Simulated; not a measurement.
# CsCo2S2 (I4/mmm): reference runs

How does CsCo2S2 come out in PBE? The cell is run as given and disturbed.

All numbers are computed with an electronic-structure code; they aren't measurements. Logs are shortened: lines on timing, memory, paths and dates and some standing lists are left out, and cuts for length are marked.

**1. Starting point**

The structure is tetragonal, space group I4/mmm (No. 139). The conventional cell has a = 3.766 Å, b = 3.766 Å, c = 14.736 Å, α = 90.00°, β = 90.00°, γ = 90.00°. Cs (site symmetry 4/mmm) is surrounded by 8 S at 3.52 Å and 4 Cs at 3.77 Å. Co (site symmetry -4m2) has 4 S at 2.33 Å and 4 Co at 2.66 Å as nearest neighbours. Around S (site symmetry 4mm) lie 4 Co at 2.33 Å.

The cell comes from a database or a generator and needn't be the stable form of this composition.

**2. Single point, PBE, collinear spin, ferromagnetic start**

input.yaml

```yaml
crystal:
  lattice:
    - [-1.8828744169, 1.8828744169, 7.3679823792]
    - [1.8828744169, -1.8828744169, 7.3679823792]
    - [1.8828744169, 1.8828744169, -7.3679823792]
  atoms:
    - { symbol: Cs, position: [0.0, 0.0, 0.0] }
    - { symbol: Co, position: [0.25, 0.75, 0.5], spin: 2.0 }
    - { symbol: Co, position: [0.75, 0.25, 0.5], spin: 2.0 }
    - { symbol: S, position: [0.65654386, 0.65654386, 0.0] }
    - { symbol: S, position: [0.34345614, 0.34345614, 0.0] }
hamiltonian:
  xc: pbe
  pseudopotentials: { kind: paw }
magnetization:
  spin_polarized: true
kpoints:
  mp_grid: { grid: [10, 10, 10] }
scf:
  occupations: { method: fermi_dirac, width: 0.05 }
output:
  forces: true
  stress: true
  eigenvalues: true
```

Potentials or basis: built-in PAW.

The run is started by

```sh
$ dft run input.yaml --threads 2 --pin off --max-ram 5120MiB --backend cpu --events-out ev --progress --plain --runs-dir out
```

What it wrote:

```text
Warning: RAYON_NUM_THREADS=2 ignored (pool sized by the plan → 2); use --threads N
basis.fft_grid_basis auto: the FFT boxes are laid along the combinations [[1, 0, 1], [0, 1, 1], [0, 0, 1]] of the cell's own vectors, 3.766, 3.766 and 7.834 Å long. The dense box has 27×27×54 points. Along the cell's own vectors, as sized, it would have 54×54×54, 4.00 times as many. Of the 16 symmetry operations that the crystal satisfies within crystal.symmetry.tolerance (time reversal apart; of a slab, those that keep its plane) the dense box along the cell's own vectors carries 16, and the one as laid loses 12 of those. basis.fft_grid_basis: typed keeps the cell's own vectors: state it where this run's energies or levels are differenced outside the engine with another run's, or held beside a run that keeps those vectors.
Engine: dft, aarch64-unknown-linux-gnu
Pseudopotentials: kind: paw
Pseudopotential: Cs, paw, valence charge 9, recommended cutoff 420 eV (normal), Cs.paw
Pseudopotential: Co, paw, valence charge 17, recommended cutoff 420 eV (normal), Co.paw
Pseudopotential: S, paw, valence charge 6, recommended cutoff 420 eV (normal), S.paw
Functional definition: PBE
  parameter kappa = 0.804
  parameter beta = 0.06672455060314922
  exchange = pbe_x(kappa = kappa, mu = beta*pi^2/3)
  correlation = pbe_c(beta = beta)
Crystal: 5 atoms, lattice volume = 104.484 Å³
Basis set: ecut = 420 eV, 2005 PW (Γ), FFT grids on a1+a3, a2+a3, a3, exchange–correlation on 54×54×108 points (8 copies of the dense FFT grid, shifted against one another)
Bands: 36, of which v1, the nominal top of the filled ones, is band 28 counted from 1 (27 counted from 0)
Symmetry: 16 space group operations
Space group: I4/mmm (ITA 139), of the structure as read, at distance tolerance 4.7e-5 Å
Magnetic group: BNS 139.531 (UNI 1191), of the structure as read, at distance tolerance 4.7e-5 Å
k-points: 102 of 1000
Non-local potential: Cs, projectors of the file, l = 0: 3, l = 1: 2, l = 2: 2, l = 3: 2
Non-local potential: Co, projectors of the file, l = 0: 3, l = 1: 2, l = 2: 3, l = 3: 1
Non-local potential: S, projectors of the file, l = 0: 2, l = 1: 2, l = 2: 2
PAW form: soft (Blöchl's): semilocal exchange-correlation on the pseudo side does not see the compensation charge
PAW one-centre angular grid: Cs, 194 points (default); XC on 64 Gauss nodes
PAW one-centre angular grid: Co, 590 points (default); XC on 64 Gauss nodes
PAW one-centre angular grid: S, 110 points (default); XC on 64 Gauss nodes
Initial density: superposition of atomic densities (chi_scale 0.1, normalization cell, long waves kept (reshape's long-wave potential 0.11 eV rms))
Starting moments: Σ|m| = 4 μB on 2 of 5 sites
Initial wavefunctions: pseudopotential atomic-orbital guess
Functional: x = pbe(κ = 0.804, μ = 0.2195149727645171), c = pbe(β = 0.06672455060314922)
SCF iter   1: F=—  HF=-17729.016552 eV  |F-HF|=—  |Δ(HF+E_count)|=         —  Δρ=4.94e-2 (↑2.99e-2 ↓4.94e-2)  dr2=4.50e0  dr2_m=1.31e0  M=4.973 μB ∫|m|=5.053 μB  β_m=0.30  ethr=3.10e-3  ⟨swp⟩=7.1  Hψ=31521  notcnv=0
Mixer restart at iter 1: flushing history
preconditioner: auto → Kerker (q_TF=auto, 2.452 Å⁻¹)  [metal: Δε(μ)=0.008 eV  Ē_g=8.086 eV  σ=0.050 eV  W_gap=0.04  n_scr=24 (ndim 8)  ℏωp=22.1 eV  f_vac=0.000  D(μ)=4.11/eV (n_scr^D=34)]
spin=Collinear: Kerker preconditioning applied to the charge; magnetization (m = ρ↑ − ρ↓) channel mixes plain (no charge-response kernel on spin).
SCF iter   2: F=—  HF=-17728.953193 eV  |F-HF|=—  |Δ(HF+E_count)|=   6.34e-2  Δρ=2.54e-2 (↑2.54e-2 ↓2.49e-2)  dr2=2.27e0  dr2_m=4.75e-1  M=4.874 μB ∫|m|=4.951 μB  β_m=0.52  ethr=3.10e-3  ⟨swp⟩=1.8  Hψ=9381  notcnv=0  defer=160
SCF iter   3: F=—  HF=-17729.949697 eV  |F-HF|=—  |Δ(HF+E_count)|=   9.97e-1  Δρ=1.10e-2 (↑1.10e-2 ↓6.87e-3)  dr2=5.26e-1  dr2_m=3.46e-2  M=4.535 μB ∫|m|=4.655 μB  β_m=0.51  ethr=3.10e-3  ⟨swp⟩=2.4  Hψ=11493  notcnv=0  defer=227
SCF iter   4: F=—  HF=-17729.923053 eV  |F-HF|=—  |Δ(HF+E_count)|=   2.66e-2  Δρ=1.63e-2 (↑6.71e-3 ↓1.63e-2)  dr2=3.36e-1  dr2_m=1.07e-1  M=4.311 μB ∫|m|=4.434 μB  β_m=0.21  ethr=9.56e-4  ⟨swp⟩=2.2  Hψ=10265  notcnv=0  defer=330
SCF iter   5: F=—  HF=-17729.963405 eV  |F-HF|=—  |Δ(HF+E_count)|=   4.04e-2  Δρ=4.58e-3 (↑4.58e-3 ↓3.79e-3)  dr2=1.89e-1  dr2_m=3.76e-3  M=4.335 μB ∫|m|=4.454 μB  β_m=0.48  ethr=6.10e-4  ⟨swp⟩=2.0  Hψ=10273  notcnv=0  defer=331
SCF iter   6: F=—  HF=-17729.964489 eV  |F-HF|=—  |Δ(HF+E_count)|=         —  Δρ=2.81e-3 (↑2.81e-3 ↓1.42e-3)  dr2=3.38e-2  dr2_m=1.93e-3  M=4.118 μB ∫|m|=4.242 μB  β_m=0.48  ethr=3.44e-4  ⟨swp⟩=2.8  Hψ=12044  notcnv=0  defer=330
Mixer restart at iter 6: flushing history
SCF iter   7: F=—  HF=-17729.961500 eV  |F-HF|=—  |Δ(HF+E_count)|=   2.99e-3  Δρ=2.00e-3 (↑1.17e-3 ↓2.00e-3)  dr2=2.10e-2  dr2_m=1.33e-3  M=4.106 μB ∫|m|=4.229 μB  β_m=0.74  ethr=6.14e-5  ⟨swp⟩=1.8  Hψ=8491  notcnv=0  defer=328
SCF iter   8: F=—  HF=-17729.961961 eV  |F-HF|=—  |Δ(HF+E_count)|=   4.61e-4  Δρ=2.52e-3 (↑2.52e-3 ↓1.55e-3)  dr2=1.99e-2  dr2_m=2.76e-4  M=4.100 μB ∫|m|=4.224 μB  β_m=0.58  ethr=3.82e-5  ⟨swp⟩=2.1  Hψ=11101  notcnv=0  defer=328
SCF iter   9: F=—  HF=-17729.958061 eV  |F-HF|=—  |Δ(HF+E_count)|=   3.90e-3  Δρ=5.25e-4 (↑5.25e-4 ↓4.58e-4)  dr2=2.52e-3  dr2_m=1.20e-5  M=4.080 μB ∫|m|=4.202 μB  β_m=0.80  ethr=3.62e-5  ⟨swp⟩=2.6  Hψ=11087  notcnv=0  defer=332
SCF iter  10: F=—  HF=-17729.957730 eV  |F-HF|=—  |Δ(HF+E_count)|=   3.31e-4  Δρ=1.57e-4 (↑1.04e-4 ↓1.57e-4)  dr2=7.36e-5  dr2_m=1.19e-5  M=4.066 μB ∫|m|=4.186 μB  β_m=0.84  ethr=4.58e-6  ⟨swp⟩=2.0  Hψ=10364  notcnv=0  defer=332
SCF iter  11: F=—  HF=-17729.957749 eV  |F-HF|=—  |Δ(HF+E_count)|=   1.90e-5  Δρ=2.83e-4 (↑1.09e-4 ↓2.83e-4)  dr2=3.46e-5  dr2_m=3.33e-5  M=4.058 μB ∫|m|=4.178 μB  β_m=0.92  ethr=1.34e-7  ⟨swp⟩=2.1  Hψ=10087  notcnv=0  defer=331
SCF iter  12: F=—  HF=-17729.957756 eV  |F-HF|=—  |Δ(HF+E_count)|=   7.01e-6  Δρ=1.44e-4 (↑3.13e-5 ↓1.44e-4)  dr2=2.52e-5  dr2_m=4.67e-6  M=4.053 μB ∫|m|=4.173 μB  β_m=0.90  ethr=6.29e-8  ⟨swp⟩=2.0  Hψ=11798  notcnv=0  defer=331
SCF iter  13: F=—  HF=-17729.957761 eV  |F-HF|=—  |Δ(HF+E_count)|=   4.89e-6  Δρ=5.62e-5 (↑1.83e-5 ↓5.62e-5)  dr2=4.41e-6  dr2_m=4.16e-7  M=4.053 μB ∫|m|=4.173 μB  β_m=0.95  ethr=4.59e-8  ⟨swp⟩=2.1  Hψ=9052  notcnv=0  defer=331
SCF iter  14: F=—  HF=-17729.957761 eV  |F-HF|=—  |Δ(HF+E_count)|=   4.09e-7  Δρ=1.51e-5 (↑4.17e-6 ↓1.51e-5)  dr2=1.69e-7  dr2_m=7.70e-8  M=4.052 μB ∫|m|=4.172 μB  β_m=0.97  ethr=8.01e-9  ⟨swp⟩=2.5  Hψ=11119  notcnv=0  defer=331
SCF iter  15: F=-17729.957761 eV  HF=-17729.957761 eV  |F-HF|=1.19e-8  |Δ(HF+E_count)|=   5.97e-9  Δρ=3.11e-6 (↑1.63e-6 ↓3.11e-6)  dr2=1.75e-8  dr2_m=8.81e-10  M=4.052 μB ∫|m|=4.172 μB  ethr=1.82e-10  ⟨swp⟩=9.4  Hψ=33407  notcnv=0
SCF 1 converged in 15 iterations: F = -17729.957761 eV  dr2 = 1.75e-8
SCF converged after 15 iterations
Magnetization: 4.0524 μB (29.5262 up, 25.4738 down)
Absolute magnetization: 4.1716 μB (∫|ρ↑−ρ↓|, with the PAW one-centre terms)
Spin contamination: 0.0487 ħ² per cell (⟨S²⟩ above its minimum at these occupations)
Per-site moments (μB) at R_I (Å): [(0.019746336880135166, 1.453257628201593), (1.7765440413889408, 0.9622665154238279), (1.7765440413889413, 0.9622665154238279), (0.13292551956458878, 0.962266515423828), (0.13292551956458884, 0.9622665154238279)]
Free energy (F): -17729.957761 eV
Harris-Foulkes:  -17729.957761 eV  (|F-HF|=1.19e-8)
Internal energy: -17729.920891 eV  (E = F + TS)
E sigma→0 (E₀):  -17729.939326 eV
Entropy (-TS):   -0.036870 eV (-7.374 meV/atom)
Fermi energy:    9.603673 eV
--- Per-component energies (eV) ---
  E_band       = -778.217549
  E_kinetic    = 1257.814764
  E_local      = -11578.563173  (includes V_loc(G=0)·N_el)
  E_nonlocal   = 1008.588401
  E_hartree    = 5130.024260
  E_xc         = -684.297850
  E_vxc        = -708.864100  (∫ρ·V_xc dr)
  E_paw        = -9303.776664  (= ΣΔE_a)
  E_vpaw       = -1017.225663  (= ΣTr[D̂ρ^β])
  E_aug_tail   = 0.000158  (compensation charges beyond the density's cutoff)
  E_ewald      = -3559.710787
  E_smearing   = -0.036870  (= −TS)
  E_closure    = 0.000000  (closes the sum)
  Σ components = -17729.957761   (vs F -17729.957761, Δ=0.00e0)
--- Forces (eV/Å), atoms counted from 1 ---
  atom   1  Cs     0.00000000     0.00000000     0.00000000
  atom   2  Co    -0.00000000     0.00000000     0.00000000
  atom   3  Co     0.00000000     0.00000000     0.00000000
  atom   4  S     -0.00000000     0.00000000     0.79924800
  atom   5  S      0.00000000     0.00000000    -0.79924800
  max |Σ_I F_I| component: 1.11e-16 eV/Å
--- Stress (GPa, compression-positive) ---
       -1.512067      -0.000000       0.000000
       -0.000000      -1.512067      -0.000000
       -0.000000      -0.000000      -3.442053
  P = ⅓ Tr σ = -2.1554 GPa (-21.554 kbar)
--- Band table (eV; the first three rows and the last of 204) ---
  k-point 0 ↑: bands = ["-86.3519", "-86.3370", "-49.7089", "-49.7089", "-49.6344", "-49.6344", "-49.5685", "-49.5524", "-12.8542", "-4.6032", "-3.9394", "0.4642", "1.0274", "1.0274", "3.7545", "4.7829", "4.9283", "4.9283", "5.7301", "5.7301", "6.0486", "7.6678", "7.7373", "8.0963", "8.2411", "8.2411", "8.6479", "9.2012", "10.0049", "10.0049", "11.4963", "11.8922", "12.5954", "13.6654", "14.2991", "15.4177"]
  k-point 1 ↑: bands = ["-86.3512", "-86.3377", "-49.7098", "-49.7012", "-49.6424", "-49.6337", "-49.5677", "-49.5531", "-12.8191", "-4.5234", "-3.8957", "0.4582", "0.8330", "0.8703", "3.9565", "4.7551", "4.8307", "4.9776", "5.4658", "5.7251", "6.1392", "7.6622", "7.6686", "7.9176", "7.9972", "8.0589", "8.7524", "9.2810", "9.7153", "9.7358", "12.1848", "12.4551", "12.9081", "14.0025", "14.7257", "15.0243"]
  k-point 2 ↑: bands = ["-86.3494", "-86.3396", "-49.7120", "-49.6808", "-49.6633", "-49.6320", "-49.5657", "-49.5551", "-12.7270", "-4.3041", "-3.7878", "0.4499", "0.4714", "0.4925", "4.0360", "4.7296", "4.8311", "4.9700", "5.1074", "5.6790", "6.3581", "7.4057", "7.5313", "7.5480", "7.7156", "7.7727", "8.8593", "9.1969", "9.2123", "9.4964", "13.0930", "13.7738", "13.8076", "14.2743", "14.5755", "15.1033"]
  k-point 101 ↓: bands = ["-84.2393", "-84.2233", "-47.6100", "-47.6100", "-47.5846", "-47.5668", "-47.5281", "-47.5281", "-12.8416", "-4.5305", "-3.5982", "0.4315", "1.0466", "1.0466", "4.5206", "4.9331", "5.6877", "5.6877", "6.2153", "6.2153", "7.5772", "8.9786", "9.0147", "9.1501", "9.9240", "10.0703", "10.0703", "10.6360", "11.1969", "11.1969", "12.1492", "12.9222", "13.0914", "13.5707", "14.9239", "15.7364"]
```

It took 47 s on 2 threads of Arm Neoverse V1, shared host; peak memory 0.79 GiB.

Results:

- Free energy: -17729.9578 eV
- Pressure: -2.2 GPa
- Largest force: 0.799 eV/Å
- Band gap on the k mesh: none (metal or under the smearing width)
- Net moment: 4.05 μB per cell
- Absolute moment: 4.17 μB per cell
- Site moments: Cs +0.02; Co +1.78; S +0.13 μB

Forces on the atoms (eV/Å):
```
Cs   0.000  0.000  0.000
Co   0.000  0.000  0.000
Co   0.000  0.000  0.000
S    0.000  0.000  0.799
S    0.000  0.000 -0.799
```

Stress tensor (GPa, compression positive):
```
-1.51  0.00  0.00
 0.00 -1.51  0.00
 0.00  0.00 -3.44
```

With open d or f shells a metallic result of PBE can be an artefact of self-interaction; +U or a hybrid may open a gap. Spin-orbit coupling is left out, which matters for the levels of Cs.

[end of part 1 of 2]
